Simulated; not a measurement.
A crystal relaxed with r2SCAN has space group P2_1/c (No. 14) and a = 5.761 Å, b = 5.874 Å, c = 10.000 Å, β = 125.0°.

```json
{"atom": "Sr", "site": "4e", "x": "0.2420", "y": "0.9574", "z": "0.7514"}
{"atom": "Ca", "site": "2d", "x": "0.5000", "y": "0.5000", "z": "0.0000"}
{"atom": "Xx", "site": "2a", "x": "0.0000", "y": "0.5000", "z": "0.5000"}
{"atom": "O", "site": "4e", "x": "0.6908", "y": "0.4730", "z": "0.2733"}
{"atom": "O", "site": "4e", "x": "0.7716", "y": "0.6875", "z": "0.5399"}
{"atom": "O", "site": "4e", "x": "0.8643", "y": "0.2324", "z": "0.5475"}
```

With r2SCAN the valence top lies at k = (-0.021, 0.354, 1/4) and the conduction bottom at Γ, 3.59 eV higher; the smallest vertical gap, at Γ, is 3.63 eV. With HSE06 the valence top lies at k = (-0.021, 0.354, 1/4) and the conduction bottom at Γ, 4.65 eV higher; the smallest vertical gap, at Γ, is 4.70 eV. Meshes: r2SCAN 6×4×4, HSE06 4×4×2. r2SCAN's ε∞ is 4.0 along all three axes, to this precision.

Problem. Which element is Xx?
A. Mo
B. Cr
C. W

Solution. C. Xx is W: Sr2CaWO6 (P2_1/c) from a database structure. Around Sr lie 8 O at 2.50–2.91 Å; around Ca lie 6 O at 2.29–2.31 Å; around W lie 6 O at 1.92–1.93 Å; around O lie 1 W at 1.92 Å and 1 Ca at 2.29 Å and 2 Sr at 2.50–2.59 Å; around O lie 1 W at 1.93 Å and 1 Ca at 2.29 Å and 3 Sr at 2.53–2.87 Å; around O lie 1 W at 1.93 Å and 1 Ca at 2.31 Å and 3 Sr at 2.53–2.91 Å.

No spin polarisation and no zero-point or thermal motion.

No spin-orbit coupling is included; it can move band edges with weight on the heavy atoms by tenths of an eV.

Where an edge lies off the special points, it is a point of the mesh or the k point where a search put PBE's edge or least direct gap, reused for the other functionals, whose own edges may lie a little apart.

Coordinates of k points refer to the reciprocal vectors of the primitive cell of the runs.

The meshes of the hybrids are coarse, so their gaps aren't converged to the digits shown.

For a response run the program warns that the ground state's bands aren't all converged, so ε∞ carries an extra error.

Cost: 7 timed runs behind this (inputs of 20 atoms) took 12 s to 2.8 min of wall time each (median 25 s), on one NVIDIA H100 GPU, with 2 threads of AMD EPYC 7R13 (Zen 3). For example: PBE band structure, 12 s; r2SCAN single point, 19 s; PBE relaxation, 25 s; r2SCAN relaxation, 25 s; HSE06 single point, 2.4 min. The times give a sense of scale, and aren't a controlled comparison. The hosts were shared, so the times are rough. The program was a development build.
